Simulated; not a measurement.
Set up this calculation, as the native input.

- Task: ladder of functionals
- Functional: BLYP
- Dispersion: D3(BJ)
- Potentials or basis: built-in PAW
- Cutoff: 420 eV
- Density cutoff: 1680 eV
- k mesh: 8 × 8 × 5
- Occupations: fermi-dirac, width 0.15 eV
- Spin: no spin polarisation

Crystal: SnS2 (Berndtite-2T).

```
Sn S
1.0
     3.73356    0.00000    0.00000
    -1.86678    3.23336    0.00000
     0.00000    0.00000    6.02048
Sn S
1 2
Direct
  0.00000 0.00000 0.00000
  0.66667 0.33333 0.75000
  0.33333 0.66667 0.25000
```

The cell isn't the ideal one: volume scaled by 1.08.

These files were run (other wordings do the same):

input.yaml

```yaml
crystal:
  lattice:
    - [3.733561482, 0.0, 0.0]
    - [-1.866780741, 3.23335909, 0.0]
    - [0.0, 0.0, 6.0204833131]
  atoms:
    - { symbol: Sn, position: [0.0, 0.0, 0.0] }
    - { symbol: S, position: [0.6666666667, 0.3333333333, 0.75] }
    - { symbol: S, position: [0.3333333333, 0.6666666667, 0.25] }
hamiltonian:
  xc: blyp
  pseudopotentials: { kind: paw }
  dispersion: d3bj
kpoints:
  mp_grid: { grid: [8, 8, 5] }
scf:
  occupations: { method: fermi_dirac, width: 0.15 }
output:
  forces: true
  stress: true
  eigenvalues: true
  xc_energy_on_converged_density: [lda, pbe, pbesol, rpbe, revpbe, r2scan]
basis:
  ecutrho_ratio: 4
```

Potentials or basis: built-in PAW.

The run is started by

```sh
$ dft run input.yaml --threads 2 --pin off --max-ram 5120MiB --backend cpu --events-out ev --progress --plain --runs-dir out
```

Results of the run:

| Property | Result |
| --- | --- |
| Pressure | -2.4 GPa |
| Largest force | 0.137 eV/Å |
| Band gap on the k mesh | 1.25 eV, indirect (least direct gap 1.44 eV) |

Caveat: odd divisions of the mesh miss points on the zone boundary, where band edges often lie, so the gap on the mesh can be too wide; spin-orbit coupling is left out, which moves the levels of the heavy elements; the PAW data sets come from PBE, with cores solved anew for the run's functional, which leaves a small shift of forces and pressure.

It took 1.5 s on 2 threads of Intel(R) Xeon(R) Platinum 8559C (Emerald Rapids) (shared host), peak memory 0.52 GiB.
